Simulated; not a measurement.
# FeO2 (R-3m): further runs, part 2 of 3

## 3. Projected density of states, PBEsol+U, collinear spin, ferromagnetic start

Input file input.yaml:

```yaml
crystal:
  lattice:
    - [1.4958539147, 0.8636316603, 4.9211385085]
    - [-1.4958539147, 0.8636316603, 4.9211385085]
    - [0.0, -1.7272633207, 4.9211385085]
  atoms:
    - { symbol: Fe, position: [0.5, 0.5, 0.5], spin: 3.0 }
    - { symbol: O, position: [0.232084, 0.232084, 0.232084] }
    - { symbol: O, position: [0.767916, 0.767916, 0.767916] }
hamiltonian:
  xc: pbesol
  pseudopotentials: { kind: paw }
  hubbard: { sites: [{ species: Fe, l: d, u_eff: 3.0 }] }
magnetization:
  spin_polarized: true
kpoints:
  mp_grid: { grid: [10, 10, 10] }
scf:
  occupations: { method: fermi_dirac, width: 0.05 }
  n_extra_bands: 7
output:
  forces: true
  stress: true
  eigenvalues: true
  dos: { projected: true, de: 0.05, nscf_kmesh: { grid: [15, 15, 15] } }
```

Potentials or basis: built-in PAW.

Launch:

```sh
> dft run input.yaml --threads 2 --pin off --max-ram 5632MiB --backend cpu --events-out ev --progress --plain --runs-dir out
```

Log:

```text
Warning: RAYON_NUM_THREADS=2 ignored (pool sized by the plan → 2); use --threads N
basis.fft_grid_basis auto: the FFT boxes are laid along the combinations [[1, 0, -1], [0, 1, -1], [0, 0, 1]] of the cell's own vectors, 2.992, 2.992 and 5.215 Å long. The dense box has 20×20×36 points. Along the cell's own vectors, as sized, it would have 36×36×36, 3.24 times as many. Of the 12 symmetry operations that the crystal satisfies within crystal.symmetry.tolerance (time reversal apart; of a slab, those that keep its plane) the dense box along the cell's own vectors carries 12, and the one as laid loses 8 of those. basis.fft_grid_basis: typed keeps the cell's own vectors: state it where this run's energies or levels are differenced outside the engine with another run's, or held beside a run that keeps those vectors.
Fe: projections on atomic orbitals take those of the free atom [Ne] 3s2 3p6 3d6 4s2, of charge +0.00 (hamiltonian.pseudopotentials.projection_atoms); the dataset's partial waves leave at most 1.1e-6 of an orbital's norm unspanned inside its sphere
O: projections on atomic orbitals take those of the free atom [He] 2s2 2p4, of charge +0.00 (hamiltonian.pseudopotentials.projection_atoms); the dataset's partial waves leave at most 1.9e-8 of an orbital's norm unspanned inside its sphere
scf.n_extra_bands = 7 over 14 filled bands (N_el = 28.0): the run solves 21 bands
Engine: dft, aarch64-unknown-linux-gnu
Pseudopotentials: kind: paw
Pseudopotential: Fe, paw, valence charge 16, recommended cutoff 420 eV (normal), Fe.paw
Pseudopotential: O, paw, valence charge 6, recommended cutoff 420 eV (normal), O.paw
Functional definition: PBEsol
  exchange = pbesol_x
  correlation = pbesol_c
Crystal: 3 atoms, lattice volume = 38.145 Å³
Basis set: ecut = 420 eV, 707 PW (Γ), FFT grids on a1−a3, a2−a3, a3, exchange–correlation on 40×40×72 points (8 copies of the dense FFT grid, shifted against one another)
Bands: 21, of which v1, the nominal top of the filled ones, is band 14 counted from 1 (13 counted from 0)
Symmetry: 12 space group operations
Space group: R-3m (ITA 166), of the structure as read, at distance tolerance 3.4e-5 Å
Magnetic group: BNS 166.97 (UNI 1327), of the structure as read, at distance tolerance 3.4e-5 Å
k-points: 116 of 1000
Non-local potential: Fe, projectors of the file, l = 0: 3, l = 1: 2, l = 2: 3, l = 3: 1
Non-local potential: O, projectors of the file, l = 0: 2, l = 1: 2, l = 2: 1
PAW form: soft (Blöchl's): semilocal exchange-correlation on the pseudo side does not see the compensation charge
PAW frozen core: Fe, regenerated for the run's functional, and the local potential with it (the file was generated under x = pbe(κ = 0.804, μ = 0.2195149727645171), c = pbe(β = 0.06672455060314922))
PAW frozen core: O, regenerated for the run's functional, and the local potential with it (the file was generated under x = pbe(κ = 0.804, μ = 0.2195149727645171), c = pbe(β = 0.06672455060314922))
PAW one-centre angular grid: Fe, 590 points (default); XC on 64 Gauss nodes
PAW one-centre angular grid: O, 110 points (default); XC on 64 Gauss nodes
Initial density: superposition of atomic densities (chi_scale 0.1, normalization cell, long waves kept (reshape's long-wave potential 0.18 eV rms))
Starting moments: Σ|m| = 3 μB on 1 of 3 sites
Initial wavefunctions: pseudopotential atomic-orbital guess
Functional: x = pbesol(κ = 0.804, μ = 0.12345679012345678), c = pbesol(β = 0.046)
SCF iter   1: F=—  HF=-5569.517357 eV  |F-HF|=—  |Δ(HF+E_count)|=         —  Δρ=2.93e-1 (↑1.27e-1 ↓2.93e-1)  dr2=6.63e1  dr2_m=3.35e0  M=1.309 μB ∫|m|=1.317 μB  β_m=0.30  ethr=3.10e-3  ⟨swp⟩=5.7  Hψ=21370  notcnv=0
preconditioner: auto → none  [metal: Δε(μ)=0.008 eV  Ē_g=14.130 eV  σ=0.050 eV  W_gap=0.04  n_scr=16 (ndim 8)  ℏωp=26.9 eV  f_vac=0.181  D(μ)=3.17/eV (n_scr^D=36)  sad-step TF]
SCF iter   2: F=—  HF=-5569.114409 eV  |F-HF|=—  |Δ(HF+E_count)|=   4.03e-1  Δρ=2.16e-1 (↑9.54e-2 ↓2.16e-1)  dr2=2.37e1  dr2_m=2.79e0  M=4.000 μB ∫|m|=4.009 μB  β_m=1.00  ethr=3.10e-3  ⟨swp⟩=4.0  Hψ=13628  notcnv=0  defer=226
SCF iter   3: F=—  HF=-5566.040767 eV  |F-HF|=—  |Δ(HF+E_count)|=    3.07e0  Δρ=8.68e-2 (↑6.63e-2 ↓8.68e-2)  dr2=7.32e0  dr2_m=5.66e-2  M=4.000 μB ∫|m|=4.079 μB  β_m=1.00  ethr=3.10e-3  ⟨swp⟩=3.1  Hψ=12135  notcnv=0  defer=178
SCF iter   4: F=—  HF=-5565.642110 eV  |F-HF|=—  |Δ(HF+E_count)|=   3.99e-1  Δρ=2.00e-2 (↑2.00e-2 ↓1.79e-2)  dr2=3.53e-1  dr2_m=1.46e-2  M=3.987 μB ∫|m|=4.024 μB  β_m=0.30  ethr=3.10e-3  ⟨swp⟩=3.3  Hψ=11702  notcnv=0  defer=222
SCF iter   5: F=—  HF=-5566.006341 eV  |F-HF|=—  |Δ(HF+E_count)|=   3.64e-1  Δρ=6.81e-3 (↑6.81e-3 ↓5.51e-3)  dr2=6.17e-3  dr2_m=1.14e-2  M=3.984 μB ∫|m|=4.008 μB  β_m=0.30  ethr=1.26e-3  ⟨swp⟩=2.1  Hψ=6995  notcnv=0  defer=223
[... 42 lines left out ...]
SCF iter   5: F=—  HF=-5566.342804 eV  |F-HF|=—  |Δ(HF+E_count)|=   1.33e-4  Δρ=5.39e-5 (↑5.39e-5 ↓4.15e-5)  dr2=1.23e-6  dr2_m=3.20e-7  M=2.005 μB ∫|m|=2.799 μB  ethr=1.80e-6  ⟨swp⟩=1.0  Hψ=12383  notcnv=0
SCF iter   6: F=—  HF=-5566.342804 eV  |F-HF|=—  |Δ(HF+E_count)|=   1.09e-7  Δρ=8.06e-6 (↑8.06e-6 ↓3.77e-6)  dr2=3.67e-8  dr2_m=4.38e-9  M=2.005 μB ∫|m|=2.798 μB  ethr=3.57e-10  ⟨swp⟩=1.9  Hψ=14690  notcnv=0
SCF iter   7: F=-5566.342804 eV  HF=-5566.342804 eV  |F-HF|=3.66e-10  |Δ(HF+E_count)|=   9.70e-9  Δρ=1.18e-6 (↑1.18e-6 ↓9.61e-7)  dr2=5.09e-10  dr2_m=2.18e-10  M=2.005 μB ∫|m|=2.798 μB  ethr=1.31e-10  ⟨swp⟩=1.0  Hψ=12381  notcnv=0
SCF iter   8: F=-5566.342804 eV  HF=-5566.342804 eV  |F-HF|=3.71e-10  |Δ(HF+E_count)|=  1.18e-11  Δρ=1.19e-6 (↑1.19e-6 ↓9.65e-7)  dr2=5.16e-10  dr2_m=2.20e-10  M=2.005 μB ∫|m|=2.798 μB  ethr=1.82e-12  ⟨swp⟩=1.0  Hψ=15659  notcnv=0
SCF 4 converged in 8 iterations: F = -5566.342804 eV  dr2 = 5.16e-10
an SCF from another whole filling of 1 corrected shell (1 electron), with the run's symmetry operations kept, reached no lower state that the run goes on to. This is no proof of a minimum. Whole fillings of corrected shells: 3 of 3 tried, 0 with no close
NSCF: frozen V_eff on 344 k-points
SCF converged after 20 iterations
Magnetization: 4.0000 μB (16.0000 up, 12.0000 down)
Absolute magnetization: 4.0380 μB (∫|ρ↑−ρ↓|, with the PAW one-centre terms)
Spin contamination: 0.1493 ħ² per cell (⟨S²⟩ above its minimum at these occupations)
Per-site moments (μB) at R_I (Å): [(3.453107962445232, 0.8163098722788308), (0.08924331608843494, 0.8163098722788312), (0.08924331608843493, 0.8163098722788308)]
Free energy (F): -5566.355226 eV
Harris-Foulkes:  -5566.355226 eV  (|F-HF|=1.28e-8)
Internal energy: -5566.336698 eV  (E = F + TS)
E sigma→0 (E₀):  -5566.345962 eV
Entropy (-TS):   -0.018528 eV (-6.176 meV/atom)
Fermi energy:    5.806846 eV
--- Per-component energies (eV) ---
  E_band       = -479.604371
  E_kinetic    = 680.433879
  E_local      = -4492.810643  (includes V_loc(G=0)·N_el)
  E_nonlocal   = 317.959016
  E_hartree    = 1856.360646
  E_xc         = -258.005191
  E_vxc        = -331.937682  (∫ρ·V_xc dr)
  E_hubbard    = 1.496866  (on-site DFT+U / exact-exchange correction)
  E_vhub       = -5.785110  (the Hubbard potential's part of the band-sum identity)
  E_paw        = -1635.137762  (= ΣΔE_a)
  E_vpaw       = -360.204835  (= ΣTr[D̂ρ^β])
  E_aug_tail   = 0.005726  (compensation charges beyond the density's cutoff)
  E_ewald      = -2036.889013
  E_core_change = 0.249777  (= ΣΔE_core)
  E_smearing   = -0.018528  (= −TS)
  E_closure    = 0.000000  (closes the sum)
  Σ components = -5566.355226   (vs F -5566.355226, Δ=0.00e0)
--- Forces (eV/Å), atoms counted from 1 ---
  atom   1  Fe     0.00000000     0.00000000     0.00000000
  atom   2  O      0.00000000     0.00000000    -0.54175307
  atom   3  O      0.00000000    -0.00000000     0.54175307
  max |Σ_I F_I| component: 1.11e-16 eV/Å
--- Stress (GPa, compression-positive) ---
       -8.656685       0.000000      -0.000000
        0.000000      -8.656685      -0.000000
        0.000000      -0.000000      -4.982313
  P = ⅓ Tr σ = -7.4319 GPa (-74.319 kbar)
--- Band table (eV; the first three rows and the last of 232) ---
  k-point 0 ↑: bands = ["-85.2430", "-51.4094", "-51.2623", "-51.2623", "-13.2458", "-11.2305", "-1.6190", "-1.6015", "-1.6015", "-0.1031", "-0.1031", "3.2442", "4.2917", "4.2917", "4.5982", "6.3725", "6.3725", "11.3288", "14.6052", "18.2745", "22.5571"]
  k-point 1 ↑: bands = ["-85.2425", "-51.4088", "-51.2672", "-51.2634", "-13.1393", "-11.2702", "-1.5749", "-1.5072", "-1.5054", "-0.1583", "-0.1540", "3.0956", "4.0606", "4.2429", "4.6915", "6.0469", "6.3132", "11.7955", "15.0216", "18.2993", "21.6847"]
  k-point 2 ↑: bands = ["-85.2413", "-51.4070", "-51.2801", "-51.2665", "-12.8476", "-11.3739", "-1.5303", "-1.2614", "-1.1935", "-0.2717", "-0.2667", "2.6588", "3.6744", "4.0290", "4.8205", "5.3388", "6.2193", "12.9412", "16.0009", "18.3490", "20.2484"]
  k-point 115 ↓: bands = ["-80.8714", "-47.0695", "-47.0200", "-47.0200", "-12.9114", "-11.1344", "1.2337", "1.2337", "1.6904", "4.0524", "4.3705", "4.3705", "6.4350", "6.4350", "7.5963", "8.9091", "8.9091", "13.8558", "13.9973", "18.3098", "23.7733"]
Occupation matrices written to <dir>
```

occupation_matrices:

```text
# The occupation matrices of the corrected shells as a run of the program 0.0.0 ended. An entry of
# hamiltonian.hubbard.sites starts from them by `starting_ns: <path of this file>`, where that key's refused
# combinations let it.
# Free energy -5566.355226 eV.
# projection_atom_Fe: [Ne] 3s2 3p6 3d6 4s2
# projection_atom_O: [He] 2s2 2p4
[... 23 lines left out ...]
  site0_d_down:
    matrix:
      - [0.12122969441511397, 0.0, -7.538674545726209e-13, 7.254214590135533e-13, 0.0]
      - [0.0, 0.24976172066542157, -1.0842021724855044e-19, -2.168404344971009e-19, -0.12368616761454346]
      - [-7.538674545726209e-13, 3.2526065174565133e-19, 0.249761720663746, -0.12368616761463005, 0.0]
      - [7.254197242900773e-13, -2.168404344971009e-19, -0.12368616761463005, 0.23697798315603633, 0.0]
      - [-6.505213034913027e-19, -0.12368616761454346, 2.168404344971009e-19, 0.0, 0.23697798315436086]
```

Wall time 3.2 min (2 threads of Arm Neoverse V1, shared host); peak memory 1.3 GiB.

Results:

```
Free energy                          : -5566.3552 eV
Pressure                             : -7.4 GPa
Largest force                        : 0.542 eV/Å
Band gap on the k mesh               : none (metal or under the smearing width)
Net moment                           : 4.00 μB per cell
Absolute moment                      : 4.04 μB per cell
Site moments                         : Fe +3.45; O +0.09 μB
Density of states at the Fermi level : 2.81 states/eV per cell
```

Forces in eV/Å, atoms in the order of the input:
```
Fe   0.000  0.000  0.000
O    0.000  0.000 -0.542
O    0.000  0.000  0.542
```

Levels at points of the mesh, in eV from the Fermi level:
Spin up:
```tsv
k point	band 12	band 13	band 14	band 15	band 16	band 17	band 18	band 19	band 20	band 21
(0.00, 0.00, 0.00)	-2.56	-1.52	-1.52	-1.21	0.57	0.57	5.52	8.80	12.47	16.75
(0.00, 0.00, -0.50)	-4.49	-3.59	-2.99	-2.12	-0.21	0.46	10.74	10.87	11.96	14.17
(0.00, -0.50, -0.50)	-4.67	-3.71	-3.04	-1.93	0.08	0.52	9.81	10.63	12.29	13.47
(-0.50, -0.50, -0.50)	-2.20	-2.09	-1.54	-1.54	0.58	0.58	7.20	7.77	12.08	17.00
```
Spin down:
```tsv
k point	band 10	band 11	band 12	band 13	band 14	band 15
(0.00, 0.00, 0.00)	-1.41	-1.41	-0.84	0.63	0.63	1.77
(0.00, 0.00, -0.50)	-2.85	-2.82	-1.80	0.79	1.13	1.33
(0.00, -0.50, -0.50)	-2.88	-2.54	-1.63	0.73	1.14	1.32
(-0.50, -0.50, -0.50)	-1.75	-1.44	-1.44	0.63	0.63	1.79
```

States per cell in windows of 1 eV (zero at the Fermi level; states under -8 eV left out):
| from (eV) | up | down | O 2p down | O 2p up | Fe 3d down | Fe 3d up | Fe 4s up | O 2s up |
| --- | --- | --- | --- | --- | --- | --- | --- | --- |
| -8.0 | 1.65 | 0.00 | 0.00 | 0.38 | 0.00 | 1.24 | 0.01 | 0.02 |
| -7.0 | 2.23 | 0.00 | 0.00 | 0.29 | 0.00 | 1.90 | 0.01 | 0.03 |
| -6.0 | 1.11 | 0.65 | 0.48 | 0.19 | 0.10 | 0.85 | 0.01 | 0.06 |
| -5.0 | 0.50 | 2.09 | 1.49 | 0.36 | 0.50 | 0.09 | 0.05 | 0.01 |
| -4.0 | 1.02 | 0.94 | 0.72 | 0.72 | 0.20 | 0.19 | 0.04 | 0.04 |
| -3.0 | 1.50 | 1.32 | 1.02 | 1.28 | 0.26 | 0.17 | 0.01 | 0.02 |
| -2.0 | 0.97 | 0.89 | 0.82 | 0.91 | 0.05 | 0.04 | 0.00 | 0.01 |
| -1.0 | 1.18 | 0.12 | 0.11 | 0.93 | 0.00 | 0.22 | 0.00 | 0.01 |
| 0.0 | 0.82 | 1.02 | 0.07 | 0.65 | 0.93 | 0.16 | 0.00 | 0.00 |
| 1.0 | 0.00 | 1.98 | 0.25 | 0.00 | 1.71 | 0.00 | 0.00 | 0.00 |
| 2.0 | 0.00 | 2.00 | 0.78 | 0.00 | 1.15 | 0.00 | 0.00 | 0.00 |
| 3.0 | 0.00 | 0.00 | 0.00 | 0.00 | 0.00 | 0.00 | 0.00 | 0.00 |
| 4.0 | 0.00 | 0.00 | 0.00 | 0.00 | 0.00 | 0.00 | 0.00 | 0.00 |
| 5.0 | 0.01 | 0.00 | 0.00 | 0.00 | 0.00 | 0.00 | 0.01 | 0.00 |
| 6.0 | 0.07 | 0.04 | 0.00 | 0.01 | 0.00 | 0.00 | 0.04 | 0.01 |
| 7.0 | 0.13 | 0.09 | 0.01 | 0.01 | 0.00 | 0.00 | 0.07 | 0.02 |

Eigenvalues of the final occupation matrices:
```csv
site,spin,trace,eigenvalues
site 1,1,4.76,0.89 0.89 1.00 1.00 1.00
site 1,2,1.09,0.12 0.12 0.12 0.37 0.37
```

Caveat: the magnetic or orbital state may not be the lowest; the pressure holds a Pulay correction of +0.7 GPa for the finite cutoff; a cell with one magnetic atom can't hold antiferromagnetic order, which such compounds often take; the PAW data sets come from PBE, with cores solved anew for the run's functional, which leaves a small shift of forces and pressure.

## 4. Projected density of states, PBEsol+U, collinear spin, ferromagnetic start

Edit input.yaml of step 3 so:

```diff
@@ -12,3 +12,3 @@
   pseudopotentials: { kind: paw }
-  hubbard: { sites: [{ species: Fe, l: d, u_eff: 3.0 }] }
+  hubbard: { sites: [{ species: Fe, l: d, u_eff: 4.0 }] }
 magnetization:
```

Launch:

```sh
> dft run input.yaml --threads 2 --pin off --max-ram 5632MiB --backend cpu --events-out ev --progress --plain --runs-dir out
```

Run time: 2.9 min. Hardware: 2 threads of Arm Neoverse V1, shared host; peak memory 1.3 GiB.

Results (log left out):

| Item | Value |
| --- | --- |
| Free energy | -5565.8736 eV |
| Pressure | -5.9 GPa |
| Largest force | 0.419 eV/Å |
| Band gap on the k mesh | none (metal or under the smearing width) |
| Net moment | 4.00 μB per cell |
| Absolute moment | 4.09 μB per cell |
| Site moments | Fe +3.54; O +0.04 μB |
| Density of states at the Fermi level | 2.93 states/eV per cell |

Forces in eV/Å, atoms in the order of the input:
```
Fe   0.000  0.000  0.000
O    0.000  0.000 -0.419
O    0.000  0.000  0.419
```

Stress tensor (GPa, compression positive):
```
-6.78  0.00  0.00
 0.00 -6.78  0.00
 0.00  0.00 -4.06
```

Levels at points of the mesh, in eV from the Fermi level:
Spin up:
```tsv
k point	band 13	band 14	band 15	band 16	band 17	band 18	band 19	band 20
(0.00, 0.00, 0.00)	-1.39	-1.39	-1.07	0.52	0.52	5.59	8.85	12.55
(0.00, 0.00, -0.50)	-3.74	-2.88	-1.99	-0.20	0.43	10.80	10.92	12.04
(0.00, -0.50, -0.50)	-3.87	-2.94	-1.80	0.10	0.50	9.87	10.68	12.37
(-0.50, -0.50, -0.50)	-1.96	-1.42	-1.42	0.54	0.54	7.25	7.86	12.14
```
Spin down:
```csv
k point,band 9,band 10,band 11,band 12,band 13,band 14,band 15,band 16
"(0.00, 0.00, 0.00)",-4.46,-1.35,-1.35,-0.79,1.07,1.07,2.14,3.24
"(0.00, 0.00, -0.50)",-3.76,-2.77,-2.73,-1.75,1.17,1.54,1.75,2.67
"(0.00, -0.50, -0.50)",-3.73,-2.82,-2.42,-1.57,1.12,1.55,1.74,2.75
"(-0.50, -0.50, -0.50)",-3.98,-1.70,-1.38,-1.38,1.07,1.07,2.15,3.25
```

States per cell in windows of 0.5 eV (zero at the Fermi level; states under -8 eV left out):
```tsv
from (eV)	up	down	O 2p down	O 2p up	Fe 3d down	Fe 3d up	Fe 4s up	O 2s up
-8.0	1.09	0.00	0.00	0.19	0.00	0.88	0.00	0.01
-7.5	1.08	0.00	0.00	0.18	0.00	0.90	0.00	0.01
-7.0	1.32	0.00	0.00	0.08	0.00	1.22	0.00	0.01
-6.5	0.81	0.00	0.00	0.10	0.00	0.67	0.00	0.03
-6.0	0.42	0.10	0.08	0.08	0.01	0.30	0.01	0.04
-5.5	0.00	0.42	0.32	0.00	0.06	0.00	0.00	0.00
-5.0	0.15	0.98	0.73	0.11	0.21	0.01	0.02	0.00
-4.5	0.40	1.06	0.75	0.29	0.24	0.05	0.03	0.01
-4.0	0.55	0.44	0.31	0.40	0.12	0.09	0.03	0.02
-3.5	0.40	0.50	0.40	0.32	0.08	0.05	0.01	0.01
-3.0	0.83	1.03	0.81	0.70	0.19	0.09	0.00	0.01
-2.5	0.54	0.40	0.32	0.48	0.07	0.04	0.00	0.00
-2.0	0.72	0.50	0.45	0.67	0.03	0.03	0.00	0.00
-1.5	0.38	0.41	0.38	0.36	0.02	0.01	0.00	0.00
-1.0	0.17	0.16	0.15	0.14	0.00	0.02	0.00	0.00
-0.5	1.05	0.00	0.00	0.88	0.00	0.16	0.00	0.01
0.0	0.81	0.00	0.00	0.66	0.00	0.14	0.00	0.00
0.5	0.00	0.00	0.00	0.00	0.00	0.00	0.00	0.00
1.0	0.00	1.21	0.07	0.00	1.11	0.00	0.00	0.00
1.5	0.00	1.64	0.18	0.00	1.44	0.00	0.00	0.00
2.0	0.00	0.66	0.20	0.00	0.43	0.00	0.00	0.00
2.5	0.00	1.35	0.52	0.00	0.79	0.00	0.00	0.00
3.0	0.00	0.14	0.06	0.00	0.08	0.00	0.00	0.00
3.5	0.00	0.00	0.00	0.00	0.00	0.00	0.00	0.00
4.0	0.00	0.00	0.00	0.00	0.00	0.00	0.00	0.00
4.5	0.00	0.00	0.00	0.00	0.00	0.00	0.00	0.00
5.0	0.00	0.00	0.00	0.00	0.00	0.00	0.00	0.00
5.5	0.01	0.00	0.00	0.00	0.00	0.00	0.01	0.00
6.0	0.02	0.01	0.00	0.00	0.00	0.00	0.01	0.01
6.5	0.04	0.02	0.00	0.00	0.00	0.00	0.02	0.01
7.0	0.05	0.04	0.00	0.01	0.00	0.00	0.03	0.01
7.5	0.07	0.05	0.01	0.01	0.00	0.00	0.04	0.01
```

Eigenvalues of the final occupation matrices:
```
  site  spin  trace               eigenvalues
site 1     1   4.79  0.90 0.90 1.00 1.00 1.00
site 1     2   1.03  0.10 0.10 0.11 0.36 0.36
```

Caveat: the magnetic or orbital state may not be the lowest; the pressure holds a Pulay correction of +0.7 GPa for the finite cutoff; a cell with one magnetic atom can't hold antiferromagnetic order, which such compounds often take; the PAW data sets come from PBE, with cores solved anew for the run's functional, which leaves a small shift of forces and pressure. The state reached can hang on the start; a lower one may exist.

(Part 2 of 3 ends here.)
